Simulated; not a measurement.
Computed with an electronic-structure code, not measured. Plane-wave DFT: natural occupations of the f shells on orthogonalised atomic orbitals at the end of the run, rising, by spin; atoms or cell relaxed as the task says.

```
cell
1.0
     5.7458    3.3173    4.6912
    -5.7458    3.3173    4.6912
     0.0000   -6.6347    4.6912
Tm Sc F
1 7 24
Direct
  0.0000 0.5000 0.5000
  0.0000 0.5000 0.0000
  0.0000 0.0000 0.5000
  0.0000 0.0000 0.0000
  0.5000 0.5000 0.5000
  0.5000 0.5000 0.0000
  0.5000 0.0000 0.5000
  0.5000 0.0000 0.0000
  0.2505 0.0000 0.5000
  0.2501 0.0000 0.0000
  0.2594 0.5000 0.5000
  0.2505 0.5000 0.0000
  0.7495 0.0000 0.5000
  0.7499 0.0000 0.0000
  0.7406 0.5000 0.5000
  0.7495 0.5000 0.0000
  0.0000 0.5000 0.2414
  0.0000 0.5000 0.7586
  0.0000 0.0000 0.2495
  0.0000 0.0000 0.7505
  0.5000 0.5000 0.2493
  0.5000 0.5000 0.7507
  0.5000 0.0000 0.2499
  0.5000 0.0000 0.7501
  0.5000 0.2499 0.0000
  0.5000 0.2493 0.5000
  0.5000 0.7501 0.0000
  0.5000 0.7507 0.5000
  0.0000 0.2495 0.0000
  0.0000 0.2414 0.5000
  0.0000 0.7505 0.0000
  0.0000 0.7586 0.5000
```

Starting moments (μB): Tm 1; others 0.

cell charge: -1 e
spin: collinear
scf start: searched state
lower state search: off
functional: PBE
wave cutoff: 420 eV
k mesh: 2, 2, 2
k shift: 0.5, 0.5, 0.5 mesh steps
gaussian smearing: 0.02 eV
task: relax atoms

How are the f shells occupied at the end?



```
shell atom  shell element  shell spin  shell occupation 1 (e)  shell occupation 2 (e)  shell occupation 3 (e)  shell occupation 4 (e)  shell occupation 5 (e)  shell occupation 6 (e)  shell occupation 7 (e)
         1             Tm          up                       1                       1                       1                       1                       1                       1                       1
         1             Tm        down                    0.03                    0.68                    0.99                    0.99                       1                       1                       1
```

Caveats: 4f shell without a U, which puts 4f levels too near the Fermi level; a carrier lies in a band of the host or at its edge, so the energy may hold band filling; occupations loosely converged; open f or d shells may hold a state above the lowest; the supercell is small; state may not be the lowest; a known weakness of the program can leave open 4f or 5f shells on a higher state.

Time and hardware: 5 timed runs behind this took 1.5 s to 36 min of wall time each (median 6.1 s), on 8 threads of Arm Neoverse V1. Among them: PBE single point (32 atoms), 1.8 s; PBE cell relaxation (4 atoms), 6.1 s; PBE phonon run, 12 s; PBE relaxation (32 atoms), 36 min. Launch command: `dft run input.yaml --threads 8 --pin off --max-ram 14336MiB --backend cpu --events-out ev --progress --plain --runs-dir out`. Each time covers all that its run computed. The machines were shared, so the times are rough. The program was a development build.
